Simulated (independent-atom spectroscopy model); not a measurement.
Simulated for a thin foil from relativistic binary-encounter-Bethe cross sections with tabulated yields, Coster-Kronig feeding and branching; no absorption or detector response. Only a fixed set of main lines is modelled (Kα, Kβ; from Sc Lℓ, Lη, Lα, Lβ1-4,6,15, Lγ1-3; from Gd Mα and Mβ, which are rough), and Siegbahn partners within 80 eV are merged at their weighted mean. Lines under 0.5 % are left out. Conditions: 300 keV beam, spectrum up to 10 keV.

Task: Which composition gives this spectrum?

| energy (keV) | relative intensity |
| --- | --- |
| 2.307 | 86.2 |
| 2.464 | 5.3 |
| 3.188 | 3.8 |
| 3.437 | 1.3 |
| 3.485 | 3.3 |
| 3.604 | 100.0 |
| 3.780 | 1.1 |
| 3.844 | 43.8 |
| 3.915 | 16.8 |
| 3.936 | 86.4 |
| 3.980 | 0.78 |
| 4.101 | 12.6 |
| 4.221 | 39.0 |
| 4.292 | 16.0 |
| 4.349 | 5.6 |
| 4.371 | 0.70 |
| 4.508 | 12.1 |
| 4.600 | 3.4 |
| 4.803 | 5.6 |
| 5.065 | 3.5 |

In this model the signal per atom, relative to the largest, is 0.862 for the peak at 2.307, 1.00 for the peak at 3.604, 0.864 for the peak at 3.936.

A. SbS₂₄I₃
B. Sb₂S₂I
C. SbSI
D. Sb₂S₃I

Result: C. Assignments: 2.307 S Kα1,2, 2.464 S Kβ1,3, 3.188 Sb Lℓ, 3.437 Sb Lη, 3.485 I Lℓ, 3.604 Sb Lα1,2, 3.780 I Lη, 3.844 Sb Lβ1, 3.915 Sb Lβ3,4, 3.936 I Lα1,2, 3.980 Sb Lβ6, 4.101 Sb Lβ2,15, 4.221 I Lβ1, 4.292 I Lβ3,4, 4.349 Sb Lγ1, 4.371 I Lβ6, 4.508 I Lβ2,15, 4.600 Sb Lγ2,3, 4.803 I Lγ1, 5.065 I Lγ2,3. Intensity over signal per atom gives S 86.2/0.862 ≈ 100, Sb 100.0/1.00 ≈ 100, I 86.4/0.864 ≈ 100, in the ratio 1 : 1 : 1.
